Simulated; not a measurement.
# How Ga3Pt2 stores the work of compression

Method: DFT PBEsol, scalar-relativistic, plane waves, PAW. (420 eV cutoff, 12×12×8 k-mesh, Gaussian smearing of 0.10 eV, no spin polarisation)

Starting point, cell and atoms relaxed:

```yaml
crystal:
  lattice:
    - [4.24111, 0.00000, 0.00000]
    - [-2.12055, 3.67291, 0.00000]
    - [0.00000, 0.00000, 5.22330]
  atoms:
    - { symbol: Ga, position: [0.00000, 0.00000, 0.00000] }
    - { symbol: Ga, position: [0.33333, 0.66667, 0.64302] }
    - { symbol: Ga, position: [0.66667, 0.33333, 0.35698] }
    - { symbol: Pt, position: [0.33333, 0.66667, 0.16292] }
    - { symbol: Pt, position: [0.66667, 0.33333, 0.83708] }
```

Cell and atoms were relaxed at each target pressure within the start's symmetry (P-3m1), at zero temperature; other phases can be more stable under pressure. H = E + PV with P the target; E is the free energy at the smearing used, whose derivative the pressure is, per atom and counted from zero pressure.

Spin–orbit coupling is left out, which can shift energies with elements as heavy as these.

| P (GPa) | V (Å³/atom) | E − E0 (meV) | H − H0 (meV) |
| --- | --- | --- | --- |
| 0 | 16.273 | 0.0 | 0.0 |
| 3 | 15.972 | 2.7 | 301.8 |
| 8 | 15.526 | 17.8 | 793.0 |
| 15 | 15.008 | 54.6 | 1459.7 |
| 30 | 14.162 | 171.2 | 2823.0 |
| 60 | 13.013 | 485.8 | 5359.2 |

**Question.** Thermodynamics gives dH/dP = V along a relaxed path. Integrate V over P by the trapezoid rule and compare with the computed enthalpies.

**Answer.** With 1 eV/Å³ = 160.22 GPa, each step adds the mean volume times ΔP / 160.22:
```
P (GPa)  ∫V dP (meV) H − H0 (meV) difference (meV)
      3        301.9         301.8               0.1
      8        793.4         793.0               0.3
     15       1460.4        1459.7               0.7
     30       2825.8        2823.0               2.9
     60       5370.1        5359.2              10.9
```

V(P) curves upward, so the trapezoid rule runs high; integrating a smooth curve through the same points (P as a polynomial of degree 4 in ln V) puts that excess at about 10.3 meV at 60 GPa, against the 10.9 meV found.

**Question.** At 60 GPa, how much of the enthalpy change is stored energy and how much is the PV term?

**Answer.** E rises by 486 meV/atom and PV is 60 × 13.013 / 160.22 = 4873 meV/atom, so PV makes 91 % of ΔH. So between rival structures at high pressure a small difference in volume can outweigh the difference in energy: 1 % of this volume is worth 48.7 meV/atom at this pressure.

**Question.** What bulk modulus do the lowest pressures give, and how is the compression shared among the axes?

**Answer.** From the pressures that the runs reached, -3.00 GPa (16.615 Å³) and 2.97 GPa (15.972 Å³), B = −ΔP/Δln V = 5.97 / 0.0395 = 151 GPa, a mean over that range. The linear compressibilities −Δln(length)/ΔP are 2.46 along a, 2.46 along b, 1.69 along c (in TPa⁻¹). With fixed angles they add up to 1/B: 6.60 against 6.60. Softest: a and b, at 37 % of the volume change per axis.

Cost: 7 of the runs behind this (inputs of 5 atoms) took 92 s to 3.7 min of wall time each (median 1.9 min), on one thread of Arm Neoverse V1 or Arm Neoverse V2. Of these: PBEsol cell relaxation, 3.7 min. Launch command: `dft run input.yaml --threads 1 --pin off --max-ram 2560MiB --backend cpu --events-out ev --progress --plain --runs-dir out`. The hosts were shared with other jobs. The program was a development build.
